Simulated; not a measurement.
# YbSe (Fm-3m): notebook

Runs on YbSe. Level: r2SCAN+U. Tasks: projected density of states.

Everything below comes from runs of the program. Logs are shortened: lines on timing, memory, paths and dates and some standing lists are left out, and cuts for length are marked.

## Step 1: The crystal as given

The structure is cubic, space group Fm-3m (No. 225). The conventional cell has a = 5.867 Å, b = 5.867 Å, c = 5.867 Å, α = 90.00°, β = 90.00°, γ = 90.00°. Yb (site symmetry m-3m) has 6 Se at 2.93 Å as nearest neighbours. Se (site symmetry m-3m) has 6 Yb at 2.93 Å as nearest neighbours.

## Step 2: Projected density of states, r2SCAN+U, collinear spin, ferromagnetic start

input.yaml

```yaml
crystal:
  lattice:
    - [0.0, 2.9335, 2.9335]
    - [2.9335, 0.0, 2.9335]
    - [2.9335, 2.9335, 0.0]
  atoms:
    - { symbol: Yb, position: [0.0, 0.0, 0.0], spin: 1.0 }
    - { symbol: Se, position: [0.5, 0.5, 0.5] }
hamiltonian:
  xc: r2scan
  pseudopotentials: { kind: paw }
  hubbard: { sites: [{ species: Yb, l: f, u_eff: 5.0 }] }
magnetization:
  spin_polarized: true
kpoints:
  mp_grid: { grid: [8, 8, 8] }
scf:
  occupations: { method: fermi_dirac, width: 0.05 }
  n_extra_bands: 6
output:
  forces: true
  stress: true
  eigenvalues: true
  dos: { projected: true, de: 0.05, nscf_kmesh: { grid: [12, 12, 12] } }
  write_density: true
  write_potential: true
  elf: true
  volumetric_format: npy
```

Potentials or basis: built-in PAW.

Launch:

```bash
$ dft run input.yaml --threads 2 --pin off --max-ram 5632MiB --backend cpu --events-out ev --progress --plain --runs-dir out
```

The log of the run:

```text
Warning: RAYON_NUM_THREADS=2 ignored (pool sized by the plan → 2); use --threads N
Yb: projections on atomic orbitals take those of the free atom [Kr 4d10] 4f14 5s2 5p6 5d0 6s2, of charge +0.00 (hamiltonian.pseudopotentials.projection_atoms); the dataset's partial waves leave at most 1.5e-4 of an orbital's norm unspanned inside its sphere
Se: projections on atomic orbitals take those of the free atom [Ar] 3d10 4s2 4p4, of charge +0.00 (hamiltonian.pseudopotentials.projection_atoms); the dataset's partial waves leave at most 2.3e-6 of an orbital's norm unspanned inside its sphere
scf.n_extra_bands = 6 over 20 filled bands (N_el = 40.0): the run solves 26 bands
Engine: dft, x86_64-unknown-linux-gnu
Pseudopotentials: kind: paw
Pseudopotential: Yb, paw, valence charge 24, recommended cutoff 500 eV (meta_gga), Yb.paw
Pseudopotential: Se, paw, valence charge 16, recommended cutoff 500 eV (meta_gga), Se.paw
Functional definition: r2SCAN
  parameter k0 = 0.174
  parameter k1 = 0.065
  parameter a1 = 4.9479
  exchange = r2scan_x(k0 = k0, k1 = k1, a1 = a1)
  correlation = r2scan_c
Crystal: 2 atoms, lattice volume = 50.488 Å³
Basis set: ecut = 500 eV, 1243 PW (Γ), exchange–correlation on 128×128×128 points (64 copies of the dense FFT grid, shifted against one another)
Bands: 26, of which v1, the nominal top of the filled ones, is band 20 counted from 1 (19 counted from 0)
Symmetry: 48 space group operations
Space group: Fm-3m (ITA 225), of the structure as read, at distance tolerance 3.7e-5 Å
Magnetic group: BNS 225.116 (UNI 1618), of the structure as read, at distance tolerance 3.7e-5 Å
k-points: 29 of 512
Non-local potential: Yb, projectors of the file, l = 0: 3, l = 1: 2, l = 2: 2, l = 3: 3
Non-local potential: Se, projectors of the file, l = 0: 2, l = 1: 2, l = 2: 3, l = 3: 1
PAW form: soft (Blöchl's): semilocal exchange-correlation on the pseudo side does not see the compensation charge
PAW frozen core: Yb, regenerated for the run's functional (the file was generated under x = pbe(κ = 0.804, μ = 0.2195149727645171), c = pbe(β = 0.06672455060314922))
PAW frozen core: Se, regenerated for the run's functional (the file was generated under x = pbe(κ = 0.804, μ = 0.2195149727645171), c = pbe(β = 0.06672455060314922))
PAW one-centre angular grid: Yb, 2702 points (default); XC on 160 Gauss nodes
PAW one-centre angular grid: Se, 590 points (default); XC on 160 Gauss nodes
Initial density: superposition of atomic densities (chi_scale 0.1, normalization cell)
Starting moments: Σ|m| = 1 μB on 1 of 2 sites
Initial wavefunctions: pseudopotential atomic-orbital guess
Functional: x = r2scan, c = r2scan; τ floored in thin density (d = 2e-4 eV/Å³)
SCF iter   1: F=—  HF=-19288.233104 eV  |F-HF|=—  |Δ(HF+E_count)|=         —  Δρ=7.17e-2 (↑2.96e-2 ↓7.17e-2)  dr2=1.46e0  dr2_τ=1.12e-2  dr2_m=1.04e0  M=0.000 μB ∫|m|=0.059 μB  β_m=0.30  ethr=3.10e-3  ⟨swp⟩=5.3  Hψ=6576  notcnv=0
preconditioner: auto → none  [insulator: Δε(μ)=1.527 eV  Ē_g=13.320 eV  σ=0.050 eV  W_gap=1.00  n_scr=14 (ndim 8)  ℏωp=27.7 eV  f_vac=0.000  D(μ)=0.00/eV (n_scr^D=0)  ε∞_Penn≈5.3]
SCF iter   2: F=—  HF=-19288.060174 eV  |F-HF|=—  |Δ(HF+E_count)|=   1.73e-1  Δρ=3.49e-2 (↑3.49e-2 ↓3.11e-2)  dr2=2.05e-1  dr2_τ=9.76e-3  dr2_m=4.70e-1  M=0.007 μB ∫|m|=0.084 μB  β_m=0.30  ethr=3.10e-3  ⟨swp⟩=2.9  Hψ=3641  notcnv=0  defer=81  κ⁻¹=1.0e0(r=1)
preconditioner: auto → Kerker (q_TF=auto, 2.624 Å⁻¹)  [metal: Δε(μ)=0.134 eV  Ē_g=12.285 eV  σ=0.050 eV  W_gap=0.49  n_scr=14 (ndim 8)  ℏωp=27.7 eV  f_vac=0.000  D(μ)=0.12/eV (n_scr^D=0)]
spin=Collinear: Kerker preconditioning applied to the charge; magnetization (m = ρ↑ − ρ↓) channel mixes plain (no charge-response kernel on spin).
[... 26 lines left out ...]
this state was not tested for a lower state beside it, because the mixer in use, unlike msr1, does not test its closes by its own steps (another_mixer; see scf.mixing.algorithm and scf.lower_state_search)
NSCF: frozen V_eff on 72 k-points
SCF converged after 19 iterations
Magnetization: -0.0000 μB (20.0000 up, 20.0000 down)
Absolute magnetization: 0.0000 μB (∫|ρ↑−ρ↓|, with the PAW one-centre terms)
Spin contamination: 0.0000 ħ² per cell (⟨S²⟩ above its minimum at these occupations)
Per-site moments (μB) at R_I (Å): [(1.3943785167393305e-9, 1.21006875), (1.657341461848133e-7, 1.21006875)]
Free energy (F): -19288.275292 eV
Harris-Foulkes:  -19288.275292 eV  (|F-HF|=2.55e-11)
Internal energy: -19288.275290 eV  (E = F + TS)
E sigma→0 (E₀):  -19288.275291 eV
Entropy (-TS):   -0.000002 eV (-0.001 meV/atom)
Fermi energy:    11.938301 eV
--- Per-component energies (eV) ---
  E_band       = -316.692519
  E_kinetic    = 474.747464
  E_local      = -8203.578844  (includes V_loc(G=0)·N_el)
  E_nonlocal   = -37.566123
  E_hartree    = 3743.124078
  E_xc         = -259.875778
  E_vxc        = -335.551482  (∫ρ·V_xc dr)
  E_hubbard    = 0.114323  (on-site DFT+U / exact-exchange correction)
  E_vhub       = -34.656632  (the Hubbard potential's part of the band-sum identity)
  E_paw        = -9296.105745  (= ΣΔE_a)
  E_vpaw       = 314.629019  (= ΣTr[D̂ρ^β])
  E_aug_tail   = -0.000217  (compensation charges beyond the density's cutoff)
  E_vtau       = 19.035007  (kinetic-family band-sum trace: ∫τ·v_τ [+ j·A + Jᵃ·Aᵃ] dr)
  E_ewald      = -5708.218885
  E_core_change = -0.915564  (= ΣΔE_core)
  E_smearing   = -0.000002  (= −TS)
  E_closure    = 0.000000  (closes the sum)
  Σ components = -19288.275292   (vs F -19288.275292, Δ=0.00e0)
--- Forces (eV/Å), atoms counted from 1 ---
  atom   1  Yb    -0.00000000     0.00000000     0.00000000
  atom   2  Se     0.00000000    -0.00000000     0.00000000
  max |Σ_I F_I| component: 9.20e-31 eV/Å
--- Stress (GPa, compression-positive) ---
        1.326786       0.000000       0.000000
       -0.000000       1.326786      -0.000000
       -0.000000       0.000000       1.326786
  P = ⅓ Tr σ = 1.3268 GPa (13.268 kbar)
--- Band table (eV; the first three rows and the last of 58) ---
  k-point 0 ↑: bands = ["-39.9019", "-36.4681", "-36.4681", "-36.4609", "-36.4609", "-36.4609", "-11.8111", "-11.8111", "-11.8111", "-2.3018", "9.5580", "9.5580", "9.5580", "10.7770", "10.8912", "10.8912", "10.8912", "11.4752", "11.4752", "11.4752", "13.9314", "14.5461", "14.5461", "14.5461", "15.5695", "15.5695"]
  k-point 1 ↑: bands = ["-39.9013", "-36.4681", "-36.4681", "-36.4609", "-36.4609", "-36.4609", "-11.8385", "-11.8127", "-11.8127", "-2.1786", "8.9756", "9.4279", "9.4279", "10.7833", "10.8763", "10.8763", "10.8917", "11.1830", "11.2888", "11.2888", "14.3641", "14.8540", "14.8540", "15.1472", "16.1394", "16.1394"]
  k-point 2 ↑: bands = ["-39.8999", "-36.4681", "-36.4681", "-36.4609", "-36.4608", "-36.4608", "-11.9033", "-11.8166", "-11.8166", "-1.8658", "7.7931", "9.1060", "9.1060", "10.7935", "10.8431", "10.8431", "10.8930", "10.9717", "11.0316", "11.0316", "14.5872", "15.6341", "15.6341", "16.8866", "17.5405", "17.5405"]
  k-point 28 ↓: bands = ["-39.8972", "-36.4681", "-36.4676", "-36.4608", "-36.4608", "-36.4606", "-11.9018", "-11.9018", "-11.8735", "-1.5022", "8.0898", "8.1621", "8.1621", "10.8320", "10.8320", "10.8490", "10.8490", "10.8773", "10.8785", "10.9447", "15.4640", "15.4640", "16.2410", "18.1075", "18.7187", "20.7764"]
Occupation matrices written to <dir>
```

It took 11 s on 2 threads of Intel Xeon 6975P-C (Granite Rapids), shared host; peak memory 0.65 GiB.

Results:

* Free energy: -19288.2753 eV
* Pressure: 1.3 GPa
* Band gap on the k mesh: 0.91 eV, indirect (least direct gap 1.24 eV)
* Net moment: 0.00 μB per cell
* Absolute moment: 0.00 μB per cell

States per cell in windows of 1 eV (zero at the valence-band top; states under -8 eV left out):
```tsv
from (eV)	up	down	Yb 4f down	Yb 4f up	Yb 5d up	Yb 5d down	Se 4p down	Se 4p up
-8.0	0.00	0.00	0.00	0.00	0.00	0.00	0.00	0.00
-7.0	0.00	0.00	0.00	0.00	0.00	0.00	0.00	0.00
-6.0	0.00	0.00	0.00	0.00	0.00	0.00	0.00	0.00
-5.0	0.64	0.64	0.01	0.01	0.14	0.14	0.41	0.41
-4.0	0.76	0.76	0.02	0.02	0.11	0.11	0.58	0.58
-3.0	1.60	1.60	0.12	0.12	0.25	0.25	1.20	1.20
-2.0	0.00	0.00	0.00	0.00	0.00	0.00	0.00	0.00
-1.0	7.00	7.00	6.83	6.83	0.05	0.05	0.10	0.10
0.0	0.00	0.00	0.00	0.00	0.00	0.00	0.00	0.00
1.0	0.12	0.12	0.00	0.00	0.11	0.11	0.01	0.01
2.0	0.34	0.34	0.00	0.00	0.27	0.27	0.03	0.03
3.0	0.64	0.64	0.01	0.01	0.44	0.44	0.04	0.04
4.0	0.97	0.97	0.00	0.00	0.59	0.59	0.05	0.05
5.0	1.35	1.35	0.00	0.00	0.87	0.87	0.11	0.11
6.0	1.43	1.43	0.00	0.00	0.98	0.98	0.13	0.13
7.0	0.85	0.85	0.00	0.00	0.36	0.36	0.07	0.07
```

Eigenvalues of the final occupation matrices:
| site | spin | trace | eigenvalues |
| --- | --- | --- | --- |
| site 1 | 1 | 6.98 | 1.00 1.00 1.00 1.00 1.00 1.00 1.00 |
| site 1 | 2 | 6.98 | 1.00 1.00 1.00 1.00 1.00 1.00 1.00 |

Caveat: the magnetic or orbital state may not be the lowest; spin-orbit coupling is left out, which moves the levels of the heavy elements; the PAW data sets come from PBE, with cores solved anew for the run's functional, which leaves a small shift of forces and pressure; the density of states is complete only up to the lowest level of the last band computed; the starting moments weren't kept.

(Part 1 of 2 ends here.)
